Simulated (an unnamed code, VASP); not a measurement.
**Cross-check of Ga36HN36 (start site: H_i (antibonding, by N)) between VASP and the unnamed code**

Aim: how closely do two programs agree when they are given the same cell, functional and k mesh? The cell is taken from a series of runs on this material, whose earlier steps may have relaxed, scaled, displaced or heated it; both programs get it as it stands.

Method: plane waves, with VASP 6.6.1 beside it; r2SCAN, in the unnamed code.

## Step 1: The starting structure

The cell holds 73 atoms: 36 Ga, 36 N and 1 H. Its edges and angles: a = 9.263 Å, b = 9.263 Å, c = 10.057 Å, α = 90.0°, β = 90.0°, γ = 120.0°. It derives from GaN (GaN (P6_3mc)). Nearest the centre at fractional (0.614, 0.562, 0.405): N53 at 1.08 Å, H73 at 1.21 Å, Ga17 at 1.74 Å, Ga30 at 1.79 Å, Ga18 at 1.81 Å, N69 at 2.39 Å, N57 at 2.40 Å, Ga33 at 2.68 Å. The cell carries charge −1.

Coordinates:

```cif
data_structure
_symmetry_space_group_name_H-M 'P 1'
_symmetry_Int_Tables_number 1
_cell_length_a 9.2633
_cell_length_b 9.2633
_cell_length_c 10.0566
_cell_angle_alpha 90.000
_cell_angle_beta 90.000
_cell_angle_gamma 120.000
_cell_volume 747.34
loop_
_atom_site_label
_atom_site_type_symbol
_atom_site_fract_x
_atom_site_fract_y
_atom_site_fract_z
_atom_site_occupancy
Ga1 Ga 0.22158 0.10912 0.25059 1
Ga2 Ga 0.10977 0.22072 0.49950 1
Ga3 Ga 0.22095 0.10969 0.75364 1
Ga4 Ga 0.10903 0.22129 0.00124 1
Ga5 Ga 0.21971 0.44227 0.24992 1
Ga6 Ga 0.10983 0.55513 0.49956 1
Ga7 Ga 0.22040 0.44264 0.74880 1
Ga8 Ga 0.10904 0.55378 0.00121 1
Ga9 Ga 0.22125 0.77712 0.25059 1
Ga10 Ga 0.11270 0.88937 0.50280 1
Ga11 Ga 0.22102 0.77625 0.75350 1
Ga12 Ga 0.10738 0.88669 0.00428 1
Ga13 Ga 0.55341 0.10926 0.25061 1
Ga14 Ga 0.44116 0.21768 0.50292 1
Ga15 Ga 0.55446 0.10968 0.75357 1
Ga16 Ga 0.44364 0.22292 0.00426 1
Ga17 Ga 0.56108 0.45689 0.25367 1
Ga18 Ga 0.44457 0.55516 0.49958 1
Ga19 Ga 0.55414 0.44234 0.74901 1
Ga20 Ga 0.44118 0.55366 0.99672 1
Ga21 Ga 0.56098 0.76945 0.25319 1
Ga22 Ga 0.44117 0.88919 0.50262 1
Ga23 Ga 0.55401 0.77670 0.74892 1
Ga24 Ga 0.44345 0.88682 0.00426 1
Ga25 Ga 0.88820 0.11078 0.24996 1
Ga26 Ga 0.77545 0.22077 0.49954 1
Ga27 Ga 0.88808 0.11037 0.74871 1
Ga28 Ga 0.77659 0.22126 0.00118 1
Ga29 Ga 0.88821 0.44229 0.24988 1
Ga30 Ga 0.77531 0.55521 0.49970 1
Ga31 Ga 0.88815 0.44257 0.74894 1
Ga32 Ga 0.77670 0.55369 0.99701 1
Ga33 Ga 0.87370 0.76955 0.25366 1
Ga34 Ga 0.77511 0.88583 0.49953 1
Ga35 Ga 0.88837 0.77663 0.74896 1
Ga36 Ga 0.77658 0.88913 0.99667 1
N37 N 0.22073 0.10982 0.43924 1
N38 N 0.10997 0.22048 0.18926 1
N39 N 0.22062 0.10971 0.94160 1
N40 N 0.11051 0.22022 0.68790 1
N41 N 0.22087 0.44347 0.43872 1
N42 N 0.10993 0.55414 0.18917 1
N43 N 0.21829 0.44216 0.93611 1
N44 N 0.11056 0.55519 0.68794 1
N45 N 0.22068 0.77696 0.43923 1
N46 N 0.10507 0.88491 0.19204 1
N47 N 0.22052 0.77692 0.94148 1
N48 N 0.11194 0.88844 0.69126 1
N49 N 0.55357 0.10973 0.43928 1
N50 N 0.44574 0.22559 0.19200 1
N51 N 0.55340 0.10973 0.94155 1
N52 N 0.44220 0.21873 0.69135 1
N53 N 0.55055 0.43640 0.44460 1
N54 N 0.43384 0.54951 0.18132 1
N55 N 0.55352 0.44276 0.93679 1
N56 N 0.44295 0.55391 0.68857 1
N57 N 0.55049 0.77968 0.44398 1
N58 N 0.44519 0.88523 0.19201 1
N59 N 0.55333 0.77688 0.93665 1
N60 N 0.44229 0.88846 0.69107 1
N61 N 0.88698 0.10957 0.43875 1
N62 N 0.77637 0.22060 0.18915 1
N63 N 0.88818 0.11201 0.93601 1
N64 N 0.77547 0.22020 0.68792 1
N65 N 0.88715 0.44344 0.43867 1
N66 N 0.78108 0.54962 0.18178 1
N67 N 0.88810 0.44219 0.93627 1
N68 N 0.77692 0.55382 0.68869 1
N69 N 0.89400 0.77997 0.44463 1
N70 N 0.78086 0.89666 0.18127 1
N71 N 0.88754 0.77682 0.93676 1
N72 N 0.77677 0.88782 0.68850 1
H73 H 0.66520 0.66526 0.31772 1
```

## Step 2: VASP: single point, r2SCAN

With cell and atoms fixed, the geometry can't cause a difference; cores, projectors, grids and the points listed under the comparison can.

Lines of VASP's logs that name or quote its potential files are left out.

The input, INCAR:

```
SYSTEM = Ga36HN36
PREC = Accurate
ENCUT = 580
EDIFF = 1E-06
NELM = 120
ISMEAR = -1
SIGMA = 0.01
LREAL = Auto
ALGO = Normal
METAGGA = R2SCAN
LASPH = .TRUE.
NELECT = 650
NBANDS = 384
LORBIT = 11
LWAVE = .FALSE.
LCHARG = .FALSE.
ISIF = 2
ISYM = 0
GGA_COMPAT = .FALSE.
EFERMI = MIDGAP
LMIXTAU = .TRUE.
KPAR = 4
```

The input, POSCAR:

```
Ga36HN36
1.0
    9.2633231052      0.0000000000      0.0000000000
   -4.6316615526      8.0222731326      0.0000000000
    0.0000000000      0.0000000000     10.0566333324
Ga N H
36 36 1
Direct
    0.2215750904      0.1091197710      0.2505888157
    0.1097726214      0.2207183681      0.4995000007
    0.2209541528      0.1096853391      0.7536415486
    0.1090338214      0.2212857584      0.0012354828
    0.2197104901      0.4422694350      0.2499231669
    0.1098329492      0.5551317245      0.4995641875
    0.2203988834      0.4426418337      0.7488038440
    0.1090366437      0.5537798977      0.0012080550
    0.2212529509      0.7771198194      0.2505945248
    0.1127047852      0.8893678588      0.5028026568
    0.2210249208      0.7762537553      0.7534959951
    0.1073810405      0.8866945867      0.0042776710
    0.5534119993      0.1092553849      0.2506083109
    0.4411620784      0.2176768024      0.5029218509
    0.5544584815      0.1096758376      0.7535667791
    0.4436429921      0.2229239629      0.0042639570
    0.5610829082      0.4568904545      0.2536728587
    0.4445715611      0.5551576165      0.4995782685
    0.5541419021      0.4423367888      0.7490092726
    0.4411817382      0.5536649532      0.9967179197
    0.5609781092      0.7694479949      0.2531927991
    0.4411662846      0.8891889512      0.5026153098
    0.5540121359      0.7766968890      0.7489237582
    0.4434455793      0.8868172125      0.0042586638
    0.8882023127      0.1107769755      0.2499615336
    0.7754454504      0.2207670239      0.4995402968
    0.8880818257      0.1103686333      0.7487080157
    0.7765921035      0.2212591706      0.0011831187
    0.8882147059      0.4422928639      0.2498754437
    0.7753115698      0.5552085492      0.4997044617
    0.8881495442      0.4425699774      0.7489448748
    0.7767044086      0.5536903606      0.9970135963
    0.8737013406      0.7695482894      0.2536599571
    0.7751124757      0.8858317966      0.4995295163
    0.8883694172      0.7766322869      0.7489630765
    0.7765828698      0.8891349132      0.9966668668
    0.2207304690      0.1098177296      0.4392446432
    0.1099661324      0.2204775188      0.1892552662
    0.2206176491      0.1097063555      0.9416021440
    0.1105142912      0.2202245261      0.6878992395
    0.2208678400      0.4434709775      0.4387218277
    0.1099277083      0.5541375808      0.1891728227
    0.2182869146      0.4421602359      0.9361111645
    0.1105571204      0.5551943510      0.6879382501
    0.2206763398      0.7769624792      0.4392250783
    0.1050669563      0.8849058968      0.1920378932
    0.2205224306      0.7769210066      0.9414755515
    0.1119435363      0.8884405660      0.6912555359
    0.5535736340      0.1097261708      0.4392773048
    0.4457425872      0.2255904633      0.1920040000
    0.5533958716      0.1097285990      0.9415518690
    0.4422039837      0.2187309223      0.6913511484
    0.5505519289      0.4363960262      0.4446022370
    0.4338378732      0.5495135376      0.1813224075
    0.5535166603      0.4427553553      0.9367904184
    0.4429521514      0.5539134812      0.6885657695
    0.5504851519      0.7796808727      0.4439815181
    0.4451940744      0.8852326669      0.1920098113
    0.5533250375      0.7768802582      0.9366526816
    0.4422888552      0.8884605253      0.6910689091
    0.8869763608      0.1095713949      0.4387545731
    0.7763685297      0.2205995354      0.1891488677
    0.8881802518      0.1120102640      0.9360125851
    0.7754694142      0.2201965053      0.6879179716
    0.8871461928      0.4434387041      0.4386654630
    0.7810769458      0.5496224419      0.1817751522
    0.8880991198      0.4421891475      0.9362729262
    0.7769176582      0.5538164220      0.6886907018
    0.8939981596      0.7799673658      0.4446278916
    0.7808553254      0.8966609282      0.1812746915
    0.8875391924      0.7768217836      0.9367613540
    0.7767689818      0.8878164182      0.6885042149
    0.6652021685      0.6652593606      0.3177237075
```

The input, KPOINTS:

```
Points of the shifted mesh
8
Reciprocal
 0.2500000000  0.2500000000  0.2500000000 1
 0.2500000000  0.2500000000  0.7500000000 1
 0.2500000000  0.7500000000  0.2500000000 1
 0.2500000000  0.7500000000  0.7500000000 1
 0.7500000000  0.2500000000  0.2500000000 1
 0.7500000000  0.2500000000  0.7500000000 1
 0.7500000000  0.7500000000  0.2500000000 1
 0.7500000000  0.7500000000  0.7500000000 1
```

PAW data sets: Ga_d, N and H (PBE family, release 64).

Launch:

```console
$ mpirun -np 8 vasp_std
```

Numbers of over 12 decimals in the logs are rounded to 6 here.

The log of the run:

```text
[banner, memory and clock lines left out]
running    8 mpi-ranks, on    1 nodes
[...]
|                                                                             |
|           W    W    AA    RRRRR   N    N  II  N    N   GGGG   !!!           |
|           W    W   A  A   R    R  NN   N  II  NN   N  G    G  !!!           |
|           W    W  A    A  R    R  N N  N  II  N N  N  G       !!!           |
|           W WW W  AAAAAA  RRRRR   N  N N  II  N  N N  G  GGG   !            |
|           WW  WW  A    A  R   R   N   NN  II  N   NN  G    G                |
|           W    W  A    A  R    R  N    N  II  N    N   GGGG   !!!           |
|                                                                             |
|     For optimal performance we recommend to set                             |
|       NCORE = 2 up to number-of-cores-per-socket                            |
|     NCORE specifies how many cores store one orbital (NPAR=cpu/NCORE).      |
|     This setting can greatly improve the performance of VASP for DFT.       |
[...]
DAV:   5    -0.958783004016E+03   -0.60740E+02   -0.60131E+02 10488   0.489E+01BRMIX: very serious problems
 the old and the new charge density differ
 old charge density:   649.00000 new  650.00000
BRMIX: very serious problems
 the old and the new charge density differ
 old charge density:   649.00000 new  650.00000
BRMIX: very serious problems
 the old and the new charge density differ
 old charge density:   649.00000 new  650.00000
BRMIX: very serious problems
 the old and the new charge density differ
 old charge density:   649.00000 new  650.00000
    0.460E+01
DAV:   6    -0.829085067172E+03    0.12970E+03   -0.22870E+02 10400   0.604E+01    0.149E+01
DAV:   7    -0.776768861739E+03    0.52316E+02   -0.61502E+01  7200   0.173E+01    0.103E+01
DAV:   8    -0.813498999958E+03   -0.36730E+02   -0.28527E+01  7104   0.372E+01    0.537E+00
DAV:   9    -0.787097749898E+03    0.26401E+02   -0.93609E+00  7056   0.137E+01    0.428E+00
[...]
DAV:  28    -0.776321395058E+03   -0.20423E-05   -0.14801E-05  6528   0.173E-02    0.136E-03
DAV:  29    -0.776321396994E+03   -0.19361E-05   -0.81758E-07  3648   0.572E-03    0.140E-03
DAV:  30    -0.776321396711E+03    0.28296E-06   -0.68237E-07  3968   0.591E-03
   1 F= -.77632140E+03 E0= -.77632140E+03  d E =0.000000E+00
```

From OUTCAR (step 2):

```text
  FREE ENERGIE OF THE ION-ELECTRON SYSTEM (eV)
  ---------------------------------------------------
  free  energy   TOTEN  =      -776.3213967107 eV

  energy  without entropy=     -776.3213967107  energy(sigma->0) =     -776.32139671

[... 1 further part left out ...]
```

The cell is charged against a uniform background.

The run ends at a pressure of 26.91 GPa, with forces up to 0.076 eV/Å.

## Step 3: unnamed code: single point, r2SCAN

The unnamed code runs on its PAW soft_1 files.

The same cell, functional, mesh and smearing now go to the unnamed code.

The input, input.yaml:

```yaml
crystal:
  checkpoint: "../qm1.relax.run"
  host: checkpoint
total_charge: -1
basis:
  ecutwfc: 500
  xc_grid: 2
hamiltonian:
  xc: r2scan
  pseudopotentials: { kind: paw, paw: { folder: soft_1 } }
kpoints:
  mp_grid: { grid: [2, 2, 2], shift: [0.5, 0.5, 0.5] }
scf:
  occupations: { method: fermi_dirac, width: 0.01 }
  max_iter: 100
output:
  forces: true
  eigenvalues: true
  charged_corrections:
    epsilon: [5.83, 5.83, 6.02]
    static_epsilon: [10.1, 10.1, 11.19]
    defect_position: [0.614274, 0.561881, 0.405413]
  eigenstates: { localisation: true }
  populations: true
  band_densities: [{ bands: [v1, v1] }, { bands: [c1, c1] }]
  write_density: true
  write_potential: true
  volumetric_format: npy
checkpoint:
  read: "../qm1.relax.run"
  write: "../qm1.point.run"
  compress: false
  write_wavefunctions: false
  write_every: 100000
```

Launch:

```console
$ dft run input.yaml --threads 8 --pin off --max-ram 15073MiB --backend cpu --events-out ev --progress --plain --runs-dir out
```

The log of the run:

```text
crystal.checkpoint: the structure is that of <dir>, a `relax` run, at its step 10: its result, under r2scan at a charge of -1 e; 73 atoms read, 0 with a starting moment; crystal.structure_sha256 for this input is
Engine: dft, aarch64-unknown-linux-gnu
Pseudopotentials: kind: paw
Pseudopotential: Ga, paw, valence charge 13, recommended cutoff 500 eV (meta_gga), soft_1/Ga.paw
Pseudopotential: N, paw, valence charge 5, recommended cutoff 500 eV (meta_gga), soft_1/N.paw
Pseudopotential: H, paw, valence charge 1, recommended cutoff 500 eV (meta_gga), soft_1/H.paw
Functional definition: r2SCAN
  parameter k0 = 0.174
  parameter k1 = 0.065
  parameter a1 = 4.9479
  exchange = r2scan_x(k0 = k0, k1 = k1, a1 = a1)
  correlation = r2scan_c
Crystal: 73 atoms, lattice volume = 747.338 Å³
Basis set: ecut = 500 eV, 18937 PW (Γ), exchange–correlation on 144×144×150 points (8 copies of the dense FFT grid, shifted against one another)
Bands: 398, of which v1, the nominal top of the filled ones, is band 325 counted from 1 (324 counted from 0)
Symmetry: 1 space group operations
Space group: P1 (ITA 1), of the structure as read, at distance tolerance 9.1e-5 Å
k-points: 4 of 8 (time reversal used)
Non-local potential: Ga, projectors of the file, l = 0: 2, l = 1: 2, l = 2: 3, l = 3: 1
Non-local potential: N, projectors of the file, l = 0: 2, l = 1: 2, l = 2: 1
Non-local potential: H, projectors of the file, l = 0: 2, l = 1: 1
PAW form: soft (Blöchl's): semilocal exchange-correlation on the pseudo side does not see the compensation charge
PAW frozen core: Ga, regenerated for the run's functional (the file was generated under x = pbe(κ = 0.804, μ = 0.219515), c = pbe(β = 0.066725))
PAW frozen core: N, regenerated for the run's functional (the file was generated under x = pbe(κ = 0.804, μ = 0.219515), c = pbe(β = 0.066725))
PAW one-centre angular grid: Ga, 590 points (default); XC on 160 Gauss nodes
PAW one-centre angular grid: N, 302 points (default); XC on 160 Gauss nodes
PAW one-centre angular grid: H, 302 points (default); XC on 160 Gauss nodes
Initial density: read from a saved state, or passed on in memory by an earlier SCF of this step, an earlier step, the calling program or the single point that the run made first
Stability of the state it starts from, as read at its close in the unpolarized treatment: not read negative (Ritz values of 1 − χ₀K, real part plus size of imaginary part, from 1.0 to 1.4, by its mixing steps under no symmetry)
Initial wavefunctions: pseudopotential atomic-orbital guess — the wavefunctions supplied were not used: k-point sampling differs
Functional: x = r2scan, c = r2scan; τ floored in thin density (d = 2e-4 eV/Å³)
iter 1 solved again at ethr=3.93e-6 eV; its pass at ethr=3.10e-3 eV (dr2=2.55e-2 eV) is discarded
SCF iter   1: F=—  HF=-150345.883014 eV  |F-HF|=—  |Δ(HF+E_count)|=         —  Δρ=2.55e-3  dr2=2.66e-2  dr2_τ=2.19e-3  ethr=3.93e-6  ⟨swp⟩=3.8  Hψ=9346  notcnv=0
preconditioner: auto → Resta (q_TF=auto, 2.666 Å⁻¹)  ε∞=4.6  [insulator: Δε(μ)=2.690 eV  Ē_g=18.246 eV  σ=0.010 eV  W_gap=1.00  n_scr=236 (ndim 8)  ℏωp=34.6 eV  f_vac=0.004  D(μ)=0.00/eV (n_scr^D=0)  ε∞_Penn≈4.6]
SCF iter   2: F=—  HF=-150345.880470 eV  |F-HF|=—  |Δ(HF+E_count)|=   2.54e-3  Δρ=1.29e-3  dr2=4.84e-3  dr2_τ=4.13e-4  ethr=3.93e-6  ⟨swp⟩=2.5  Hψ=2320  notcnv=0
SCF iter   3: F=—  HF=-150345.881321 eV  |F-HF|=—  |Δ(HF+E_count)|=   8.51e-4  Δρ=4.07e-4  dr2=6.41e-4  dr2_τ=5.31e-5  ethr=7.45e-7  ⟨swp⟩=3.0  Hψ=2563  notcnv=0
SCF iter   4: F=—  HF=-150345.881530 eV  |F-HF|=—  |Δ(HF+E_count)|=   2.09e-4  Δρ=8.77e-5  dr2=4.40e-5  dr2_τ=1.19e-6  ethr=9.86e-8  ⟨swp⟩=2.0  Hψ=2748  notcnv=0
SCF iter   5: F=—  HF=-150345.881287 eV  |F-HF|=—  |Δ(HF+E_count)|=   2.43e-4  Δρ=4.53e-5  dr2=8.67e-6  dr2_τ=3.00e-7  ethr=6.77e-9  ⟨swp⟩=2.0  Hψ=2874  notcnv=0
SCF iter   6: F=—  HF=-150345.881292 eV  |F-HF|=—  |Δ(HF+E_count)|=   4.82e-6  Δρ=6.45e-6  dr2=2.81e-7  dr2_τ=1.84e-8  ethr=1.33e-9  ⟨swp⟩=2.0  Hψ=2892  notcnv=0
SCF iter   7: F=-150345.881292 eV  HF=-150345.881292 eV  |F-HF|=3.88e-8  |Δ(HF+E_count)|=   6.48e-8  Δρ=2.56e-6  dr2=4.07e-8  dr2_τ=5.76e-9  ethr=1.54e-11  ⟨swp⟩=7.8  Hψ=9253  notcnv=0
SCF 1 converged in 7 iterations: F = -150345.881292 eV  dr2 = 4.07e-8
  greatest PAW one-centre occupation: 0.995 electrons in one spin orbital (limit 2), on the Ga atom at site 32 (counted from 0), in its partial waves of l = 2
SCF converged after 7 iterations
Free energy (F): -150345.881292 eV
Harris-Foulkes:  -150345.881292 eV  (|F-HF|=3.88e-8)
Internal energy: -150345.881292 eV  (E = F + TS)
E sigma→0 (E₀):  -150345.881292 eV
Fermi energy:    13.469565 eV
--- Per-component energies (eV) ---
  E_band       = 317.839308
  E_kinetic    = 8846.994757
  E_local      = -48321.363319  (includes V_loc(G=0)·N_el)
  E_nonlocal   = -1893.176788
  E_hartree    = 31424.832220
  E_xc         = -4246.004017
[...]
k-point 3: bands = [... 321 lower, 10.4706, 10.7225, 10.8574, 11.9760, 14.8235, 15.9226, 16.1392, 16.2736, ... 69 higher]
--- Löwdin populations: 73 sites ---
  site symbol       q [e]
     0     Ga     12.1345
     1     Ga     12.1311
     2      N      5.8544
     3      N      5.8551
     4     Ga     12.1319
     5     Ga     12.1304
     6      N      5.8522
     7      N      5.8535
     8     Ga     12.1352
     9     Ga     12.1312
    10      N      5.8515
    11      N      5.8554
    12     Ga     12.1331
    13     Ga     12.1304
    14      N      5.8555
    15      N      5.8535
    16     Ga     12.1340
    17     Ga     12.1365
    18      N      5.8546
    19      N      5.8481
    20     Ga     12.1319
    21     Ga     12.1344
    22      N      5.8522
    23      N      5.8555
[...]
65     Ga     12.1307
    66      N      5.8469
    67      N      5.8661
    68     Ga     12.1308
    69     Ga     12.1316
    70      N      5.8542
    71      N      5.8551
    72      H      1.2574
  spilling = 0.001782 (of n_electrons = 650.000000)
--- Band densities, each state counted as filled ---
  window                                       electrons  max residual (eV)  cut levels
  bands: [v1, v1]                               2.000000             3.4e-9           0
  bands: [c1, c1]                               2.000000             1.3e-4           0
```

Run time: 94 s. Hardware: 8 threads of Arm Neoverse V1, shared host; peak memory 6.8 GiB.

The column dr2 measures how far the density is from self-consistency, as an energy; F and HF (Harris–Foulkes) agree once it is small.

## Step 4: Differences

Known differences besides the potentials themselves: VASP keeps PBE cores, the unnamed code makes them for the functional; the cutoff is 500 eV in the unnamed code and 580 eV in VASP (PREC = Accurate, projectors in real space). Total energies have different zeros and are not compared.

Compared:

```
              quantity  unnamed  VASP  difference
gap on the k mesh (eV)   2.705  2.686      +0.019
```

The largest component of a force difference here is 22 meV/Å. A gap on the mesh is an upper bound, since the band edges may lie between its points. The cell carries a charge of -1 e against a uniform background, so its pressure also hangs on how the neutralising background is counted, and in a defect's cell a gap may be the spacing between its levels.

## Step 5: Results

| Property | Result |
| --- | --- |
| difference in gap on the k mesh (single point, r2SCAN) | 0.019 eV |
| r.m.s. force difference (single point, r2SCAN) | 6.9 meV/Å |

What this shows: The r.m.s. force difference is 6.9 meV/Å (single point, r2SCAN), within the 12 meV/Å picked in this series as the mark of a large difference. Such differences can come from data sets, numerical settings and the points named under the comparisons, not from the functional's error against experiment.

[Lines on the potential files, build, host, timing and source positions are cut from VASP's logs without a mark.]

[Logs are printed without paths, hosts, clocks, repeated set-up lines and the standing remarks that a program may print on its own settings, such as how far it seeks lower states.]

[Hosts, paths, dates, database ids (printed as entryN), source tags and the programs' standing remarks are cut or masked in the printed files.]

[VASP runs that did not converge can be left out without a line of their own.]
